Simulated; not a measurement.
# CrTe2 (P-3m1) under several functionals

Plane-wave DFT with scalar-relativistic PAW potentials. The same structure was relaxed (cell and atoms, symmetry kept) in separate runs at each level. Whether it is the stable form of this composition wasn't checked. Spin is collinear.

Task: How do the levels LDA, PBE, PBE+D3(BJ), PBEsol, r2SCAN compare?

Result:
```tsv
level	cutoff (eV)	k mesh	V (Å³/atom)	a (Å)	c (Å)	B0 (GPa)	largest moment (μB)
LDA	420	12×12×8	23.382	3.705	5.901	–	2.40
PBE+D3(BJ)	420	12×12×8	24.069	3.748	5.934	–	2.59
PBEsol	420	15×15×8	24.277	3.748	5.986	42	2.57
PBE	420	12×12×8	26.342	3.827	6.232	–	2.70
r2SCAN	500	12×12×8	26.859	3.857	6.254	–	2.99
```

The usual order of volumes, LDA < PBEsol < PBE, holds here (23.382, 24.277, 26.342 Å³/atom). As a rule LDA overbinds; PBEsol, built on the gradient expansion of slowly varying densities, lies between LDA and PBE; PBE's stronger gradient term for exchange weakens bonds. Adding D3 to PBE changes the volume by -8.6 %; the term is attractive, so it pulls cells in. In metals the pairwise form ignores screening by the conduction electrons and often pulls in too far. r2SCAN lies 2.0 % over PBE in volume.

The state reached may not be the lowest one. Spin-orbit coupling is left out, which matters for the bands of heavy elements. The cell holds one magnetic atom, so it can only be ferromagnetic; an antiferromagnetic order may lie lower.

Wall time of the runs with 3 atoms in the input, where recorded: PBE+D3(BJ) cell relaxation, 81 s; PBEsol cell relaxation, 1.7 min; PBEsol fixed-volume relaxation (4 runs), 2.7 to 3.2 min each; PBE cell relaxation, 3.6 min; LDA cell relaxation, 4.6 min; r2SCAN cell relaxation, 12 min. They ran on one thread of Arm Neoverse V1 or Arm Neoverse V2. Each time covers all that its run computed. The hosts were shared with other jobs. The program was a development build.
